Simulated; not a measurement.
Take a crystal in which Cl has been replaced by I on all its sites, with the cell rescaled by a rough guess (in some cases also distorted within its space group) and nothing relaxed:

```xyz
2
Lattice="4.2630 0.0000 0.0000 0.0000 4.2630 0.0000 0.0000 0.0000 4.2630" Properties=species:S:1:pos:R:3 pbc="T T T"
Tl    0.0000    0.0000    0.0000
I     2.1315    2.1315    2.1315
```

The calculation used an electronic-structure code, DFT PBE, scalar-relativistic, plane waves, PAW.

Settings: cutoff 420 eV, Γ-centred mesh 6×6×6 on the computed 2-atom cell, Gaussian smearing of 0.02 eV; no spin polarisation.

**Question.** What pressure does the cell carry?

**Answer.** The pressure is 0.3 GPa (positive in compression), so the cell would hardly change its volume.

**Question.** Is it a metal on this mesh?

**Answer.** No: the gap is 1.77 eV, the least direct gap 2.07 eV.

**Question.** What is its energy against the elements in their standard states?

**Answer.** -0.630 eV/atom at this unrelaxed geometry, with the elements in the same functional.

Spin-orbit coupling is left out, which matters for the bands of heavy elements.

Time and hardware: 3 timed runs behind this (inputs of 2 to 4 atoms) took 5 to 13 s of wall time each, on one thread (processor not recorded). Of these: PBE single point, 5 s. The program was a development build.
